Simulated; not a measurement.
A (100) slab of ScAl (Pm-3m (No. 221)), 7 planes, outer planes Al (top) and Al (bottom), with 7 atoms (Sc3Al4) in a surface cell of A = 11.185 Å², as cut from the bulk:

```xyz
7
Lattice="3.3444 0.0000 0.0000 0.0000 3.3444 0.0000 0.0000 0.0000 25.0332" Properties=species:S:1:pos:R:3 pbc="T T T"
Al    0.0000    0.0000    7.5000
Sc    1.6722    1.6722    9.1722
Al    0.0000    0.0000   10.8444
Sc    1.6722    1.6722   12.5166
Al    0.0000    0.0000   14.1888
Sc    1.6722    1.6722   15.8610
Al    0.0000    0.0000   17.5332
```

These are results of an electronic-structure code, DFT PBEsol, scalar-relativistic, plane waves, PAW, not measurements. Plane waves to 420 eV, a k mesh through Γ of 10×10×1 on the computed 7-atom cell and Gaussian smearing (0.10 eV); no spin polarisation.

The relaxed slab holds 3 formula units of ScAl and 1 further Al. Against those formula units in the bulk and the further Al in its standard state it lies 1.751 eV higher. The formation energy of ScAl from the standard states is -0.931 eV a formula unit (uncorrected, no zero-point or thermal terms).

Question: Over what range can the chemical potential of Al vary, and what is the surface energy at both ends?

Answer: In contact with the bulk, μ(Al) + μ(Sc) is fixed. With Δμ counted from the standard states, Δμ(Al) ≤ 0 keeps elemental Al from forming, and Δμ(Sc) ≤ 0 requires Δμ(Al) ≥ ΔH = -0.931 eV. Other compounds of Al and Sc can narrow this range. Then γ, the mean of both faces, = [1.751 eV − 1.00·Δμ(Al)]/(2A). At the Al-rich end (Δμ = 0): 1.751/(2 × 11.185) × 16.02 = 1.25 J/m². At the Al-poor end: (1.751 + 0.931)/(2 × 11.185) × 16.02 = 1.92 J/m².

Question: How does its energy depend on growth conditions?

Answer: It carries an excess of Al, so its energy falls by 0.72 J/m² for each eV that μ(Al) rises: Al-rich conditions lower it; whether it appears depends on the other terminations.

The Al-terminated (100) face costs energy across the whole elemental range, from 1.25 J/m² at the Al-rich end to 1.92 J/m² at the Al-poor end. The cost probably comes mainly from lost Sc–Al contacts: in the CsCl structure, cutting along (100) strips each outer Al of half its Sc nearest neighbours, and with them part of the mixing between Sc d and Al sp states that helps bind the compound. The variation between the ends has a different origin. It reflects the slab's surplus Al, not a change in surface bonding, and its span is set by the formation energy of ScAl.

Because the slab as cut has two equivalent faces, the mean also describes each face individually, provided relaxation preserves that equivalence. The lower value is best read as a limiting case: Al-richer scandium aluminides such as ScAl₂ and ScAl₃ are well known, and their formation would probably set in before elemental Al appears, so a face in equilibrium with bulk ScAl should lie above that limit.

Time and hardware: 6 of the runs behind this took 0.42 to 38 s of wall time each (median 8.2 s), on 1 to 4 threads of various AMD EPYC and Arm Neoverse processors (where recorded). Among them: PBEsol cell relaxation (2 atoms), 5.8 s on 2 threads; PBEsol single point (2 runs, 2 to 7 atoms), 1.6 to 14 s each on one thread; PBEsol relaxation (7 atoms), 38 s on one thread. Launch command of the longest: `dft run input.yaml --threads 1 --pin off --max-ram 2560MiB --backend cpu --events-out ev --progress --plain --runs-dir out`. Each time covers all that its run computed. Some hosts were shared, and the program was a development build.
